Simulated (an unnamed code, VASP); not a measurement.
## Two plane-wave programs on LiHF2

```xyz
4
Lattice="1.4911 0.8609 4.3074 -1.4911 0.8609 4.3074 0.0000 -1.7218 4.3074" Properties=species:S:1:pos:R:3 pbc="T T T"
Li    0.0000    0.0000    0.0000
H     0.0000    0.0000    6.4611
F     0.0000    0.0000    5.5501
F     0.0000    0.0000    7.3722
```

Alike in both runs: task single point; functional PBE; k mesh 9 × 9 × 9; occupations gaussian, width 0.02 eV; no spin polarisation.

|  | VASP | unnamed code |
| --- | --- | --- |
| version | VASP 6.6.1 | unnamed code |
| potentials or method | VASP PAW PBE potentials, release 64 (Li_sv, H, F) | scalar-relativistic, plane waves, PAW |
| plane-wave cutoff (eV) | 520 | 420 |
| valence electrons in the cell | 18 | 18 |

|  | VASP | unnamed code | unnamed code less VASP |
| --- | --- | --- | --- |
| gap on the k mesh at the Fermi level (eV) | 8.10 | 8.07 | -0.032 |
| least direct gap on the mesh (eV) | 8.10 | 8.07 | -0.032 |
| rms of the force components (eV/Å) | 6.580 | 6.365 | -0.2147 |

Atom by atom the forces differ by 0.215 eV/Å (rms over components). With one functional, cell and mesh, what is left measures potentials, basis and numerics.

Caveats: an odd mesh through Γ misses points on the zone boundary, where band edges often lie; forces of over 1 eV/Å show positions far from the minimum, so gaps and moduli don't describe the material at rest.

Cost of the runs:

|  | VASP | unnamed code |
| --- | --- | --- |
| wall time | not given | 2.5 s |
| run on | 1 core | 1 thread |
| processor | AMD EPYC 9R45 (Zen 5) | not recorded |
| launch command | `mpirun -np 1 vasp_std > vasp.out` | `dft run input.yaml --threads 1 --pin off --max-ram 1331MiB --backend cpu --events-out ev --progress --plain --runs-dir out` |

Each run was timed once on a host shared with other jobs, which can slow it. A time includes anything else that the run computed. The unnamed code was a development build. These times show the scale of the cost.
